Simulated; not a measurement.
Runs of the program on FePt3 (Isoferroplatinum). The structure is cubic, space group Pm-3m (No. 221). Conventional cell: a = 3.864 Å, b = 3.864 Å, c = 3.864 Å, α = 90.00°, β = 90.00°, γ = 90.00°. Around Pt (site symmetry 4/mmm) lie 8 Pt at 2.73 Å and 4 Fe at 2.73 Å. Around Fe (site symmetry m-3m) lie 12 Pt at 2.73 Å.

```tsv
task	level	cell	k mesh	cutoff (eV)	mesh quality	gap on the mesh (eV)	pressure (GPa)	moment (μB)	relaxed volume (Å³/atom)
relaxation of cell and atoms	PBEsol+D4	relaxed	7 × 7 × 7	420	not flagged	none	0.0	4.19	14.16
single point	r2SCANh	as given	4 × 4 × 4	500	coarse	none	(a)	4.77	-
relaxation of cell and atoms	PBEsol+D3(BJ)	relaxed	7 × 7 × 7	420	not flagged	-	0.0	4.12	13.98
single point	r2SCAN0	as given	4 × 4 × 4	500	coarse	none	(b)	4.94	-
```

Alike in all rows: potentials or basis built-in PAW; spin collinear, ferromagnetic start; smearing fermi-dirac 0.05 eV.

Q: Fill in the values left out.

A: (a) 3.3; (b) 1.3.

Caveats: some runs use coarse meshes; the PAW data sets come from PBE, with cores solved anew for the run's functional, which leaves a small shift of forces and pressure; the plane-wave basis is chosen anew once the cell has moved, so the energies of steps on either side of that aren't comparable (some runs); the magnetic or orbital state may not be the lowest (some runs); the thresholds are loose for stress (some runs); pairwise dispersion overbinds metals, which lowers pressure and volume (some runs).

A k mesh can miss the band edges, and the runs leave out spin-orbit coupling on Pt.

A gap of «none» marks a metal or a gap under the smearing width.

Runs at the PBE level aren't shown here.

Wall-clock times with 4 atoms in the input: PBEsol+D3(BJ) cell relaxation, 7.7 s; PBEsol+D4 cell relaxation, 8 s; r2SCANh single point, 80 s; r2SCAN0 single point, 1.7 min. They ran on 2 threads of AMD EPYC 9R45 (Zen 5) or Intel Xeon Platinum 8375C (Ice Lake). Launch command: `dft run input.yaml --threads 2 --pin off --max-ram 5632MiB --backend cpu --events-out ev --progress --plain --runs-dir out`. The times give a sense of scale, and aren't a controlled comparison. The hosts were shared with other jobs. The program was a development build.
